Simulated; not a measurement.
CrCl3:

```xyz
8
Lattice="2.9981 1.7309 5.9617 -2.9981 1.7309 5.9617 0.0000 -3.4619 5.9617" Properties=species:S:1:pos:R:3 pbc="T T T"
Cr    0.0000    0.0000    5.9642
Cr    0.0000    0.0000   11.9210
Cl    1.9326    0.1176   10.5879
Cl    1.0681   -1.6149    7.2973
Cl   -1.9326   -0.1176    7.2973
Cl   -0.8645   -1.7325   10.5879
Cl    0.8645    1.7325    7.2973
Cl   -1.0681    1.6149   10.5879
```

The cell is a database's computed one.

Program: an electronic-structure code. Alike in all runs: task projected density of states; potentials or basis built-in PAW; spin collinear, ferromagnetic start; cell as given; k mesh 6 × 6 × 6; cutoff (eV) 420; smearing fermi-dirac 0.05 eV.

**Question.** Order these runs on this cell by their band gap on the k mesh, lowest first.
A. level PBEsol+U; U Cr d U = 3 eV; hubbard projectors ortho-atomic (the default); double counting fll (the default)
B. level PBEsol
C. level PBEsol+U; U Cr d U = 1 eV; hubbard projectors ortho-atomic (the default); double counting fll (the default)

**Answer.** B (1.57 eV), C (1.86 eV), A (2.21 eV).

Caveats: only a ferromagnetic start was run, and an antiferromagnetic order may lie lower in energy; the density of states is complete only up to the lowest level of the last band computed; the magnetic or orbital state may not be the lowest (some runs).

A k mesh can miss the band edges.

Not every run made on this cell is shown here.

Run times: 3 timed runs behind this (inputs of 8 atoms) took 52 to 65 s of wall time each, on 4 threads of Arm Neoverse V2. Launch command: `dft run input.yaml --threads 4 --pin off --max-ram 11264MiB --backend cpu --events-out ev --progress --plain --runs-dir out`. The hosts were shared, and the program was a development build.
